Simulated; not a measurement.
Debugging a convergence test of the plane-wave cutoff of Ti3Ga, space group Fm-3m (unnamed code's Python interface).

`ti3ga_ecut.py`:
```python
import dft as az
import pandas as pd

config = {
    "kspacing": 0.26,
    "width_ev": 0.05,
    "max_scf": 55,
}

structure = (
    az.Lattice.from_parameters(3.165603, 3.165603, 3.165603, alpha=60.0, beta=60.0, gamma=60.0)
    .atom("Ti", (0.75, 0.75, 0.75))
    .atom("Ti", (0.0, 0.0, 0.0))
    .atom("Ti", (0.25, 0.25, 0.25))
    .atom("Ga", (0.5, 0.5, 0.5))
)

calc = structure.calculation()
calc = calc.functional(az.Functional.PBESOL)
calc = calc.kpoints(spacing=config["kspacing"])
calc = calc.occupations(az.OccupationsMethod.COLD, width=config["width_ev"])
calc = calc.scf(max_iterations=config["max_scf"])

rows = []
for value in [250, 325, 400, 475, 550, 625]:
    summary = calc.basis(value).run().report
    rows.append((value, summary["free_energy_ev"] / len(summary["lattice"]["sites"]), summary["n_iterations"], summary["n_pw"]))

table = pd.DataFrame(rows, columns=["cutoff (eV)", "F/atom (eV)", "iterations", "plane waves"])
print(table.round(5).to_string(index=False))

for row in rows[:-1]:
    shift = 1000 * (row[1] - rows[-1][1])
    print(f"{row[0]}: {shift:+.2f} meV/atom" + ("  (within 5 meV)" if abs(shift) < 5 else ""))
```

```console
$ python ti3ga_ecut.py
DeckWarning: basis.ecutwfc = 250 eV is below the records' recommended 420 eV, and the density's cutoff is lower with it unless basis.ecutrho_ratio is high enough to keep the records' density cutoff: compare with a run at a higher cutoff
DeckWarning: basis.ecutwfc = 325 eV is below the records' recommended 420 eV, and the density's cutoff is lower with it unless basis.ecutrho_ratio is high enough to keep the records' density cutoff: compare with a run at a higher cutoff
DeckWarning: basis.ecutwfc = 400 eV is below the records' recommended 420 eV, and the density's cutoff is lower with it unless basis.ecutrho_ratio is high enough to keep the records' density cutoff: compare with a run at a higher cutoff
 cutoff (eV)  F/atom (eV)  iterations  plane waves
         250  -2778.69649           8          181
         325  -2779.62406           9          307
         400  -2779.66810           9          411
         475  -2779.67648           9          531
         550  -2779.67895          10          645
         625  -2779.67977          10          821
250: +983.28 meV/atom
325: +55.71 meV/atom
400: +11.67 meV/atom
475: +3.30 meV/atom  (within 5 meV)
550: +0.82 meV/atom  (within 5 meV)
```
(Warnings from the package without file and line.)

No error stopped it. What is wrong with the input all the same?

The fault: the cell is far too small. Mended:

```diff
--- before
+++ after
@@ -10,3 +10,3 @@
 structure = (
-    az.Lattice.from_parameters(3.165603, 3.165603, 3.165603, alpha=60.0, beta=60.0, gamma=60.0)
+    az.Lattice.from_parameters(4.52229, 4.52229, 4.52229, alpha=60.0, beta=60.0, gamma=60.0)
     .atom("Ti", (0.75, 0.75, 0.75))
```

With that change:

```console
$ python ti3ga_ecut.py
DeckWarning: basis.ecutwfc = 250 eV is below the records' recommended 420 eV, and the density's cutoff is lower with it unless basis.ecutrho_ratio is high enough to keep the records' density cutoff: compare with a run at a higher cutoff
DeckWarning: basis.ecutwfc = 325 eV is below the records' recommended 420 eV, and the density's cutoff is lower with it unless basis.ecutrho_ratio is high enough to keep the records' density cutoff: compare with a run at a higher cutoff
DeckWarning: basis.ecutwfc = 400 eV is below the records' recommended 420 eV, and the density's cutoff is lower with it unless basis.ecutrho_ratio is high enough to keep the records' density cutoff: compare with a run at a higher cutoff
 cutoff (eV)  F/atom (eV)  iterations  plane waves
         250  -2790.34760           8          561
         325  -2791.38266           7          893
         400  -2791.42048           7         1243
         475  -2791.42113           7         1471
         550  -2791.42143           7         1917
         625  -2791.42159           7         2277
250: +1073.99 meV/atom
325: +38.92 meV/atom
400: +1.11 meV/atom  (within 5 meV)
475: +0.46 meV/atom  (within 5 meV)
550: +0.16 meV/atom  (within 5 meV)
```
(Warnings from the package without file and line.)

Reading the output:
- The mesh is modest for a metal, so energies can be off by several to tens of meV an atom and pressures by half a GPa or more; differences at equal mesh fare better.
- This cell is a computed structure, which may not be the phase found in nature.
- Shifts are counted from the last row, which is itself no proven limit.
- Timing: 15 s on 1 thread of Arm Neoverse V1, on a shared host, peak memory 0.5 GiB.
